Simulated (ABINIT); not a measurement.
Runs of ABINIT 10.8.3 (patched build) on SnS. The structure is cubic, space group Fm-3m (No. 225). The conventional cell has a = 5.800 Å, b = 5.800 Å, c = 5.800 Å, α = 90.00°, β = 90.00°, γ = 90.00°. Around Sn (site symmetry m-3m) lie 6 S at 2.90 Å. Around S (site symmetry m-3m) lie 6 Sn at 2.90 Å. Measurements of this composition are mostly on another form, of space group No. 62.

```tsv
task	level	potentials or basis	k mesh	cutoff (eV)	smearing	fine-grid cutoff	most SCF steps	gap on the mesh (eV)	pressure (GPa)
band structure	LDA	JTH PAW LDA v2.0	8 × 8 × 8	599	fermi-dirac 0.05 eV	1197.3 eV	-	-	-3.3
single point	HSE06	SPMS NC PBE v1.0	6 × 6 × 6	490	fixed	-	60	(a)	-1.1
band structure	r2SCAN	JTH PAW PBE v2.0	8 × 8 × 8	707	fermi-dirac 0.05 eV	1306.15 eV	-	-	(b)
band structure	TB-mBJ	JTH PAW LDA v2.0	8 × 8 × 8	707	fermi-dirac 0.05 eV	1306.15 eV	-	0.13	-
```

Alike in all rows: no spin polarisation; cell as given.

**Question.** Fill in the values left out.

**Answer.** (a) 0.36; (b) 0.0.

Caveats: spin-orbit coupling is left out, which moves the levels of the heavy elements; the PAW data sets were made with another functional, which shifts forces and pressure a little (some runs); Libxc's HSE differs a little from that of other programs (some runs); the potentials were made for another functional, which shifts forces and pressure (some runs); the constant c of TB-mBJ comes from the pseudo density here, which moves gaps by up to 0.3 eV between sets of potentials (some runs).

A k mesh can miss the band edges, and the runs leave out spin-orbit coupling on Sn.

Wall times with 2 atoms in the input: LDA band structure, 1.8 min on one thread; r2SCAN band structure, 6.7 min on one thread; TB-mBJ band structure, 9.8 min on one thread; HSE06 single point, 13 min on 8 MPI ranks. They ran on Arm Neoverse V1 or Arm Neoverse V2. Launch command of the longest: `mpirun --bind-to none -np 8 abinit run.abi > log 2>&1`. Each time covers all that its run computed. The hosts were shared with other jobs, which can slow a run.
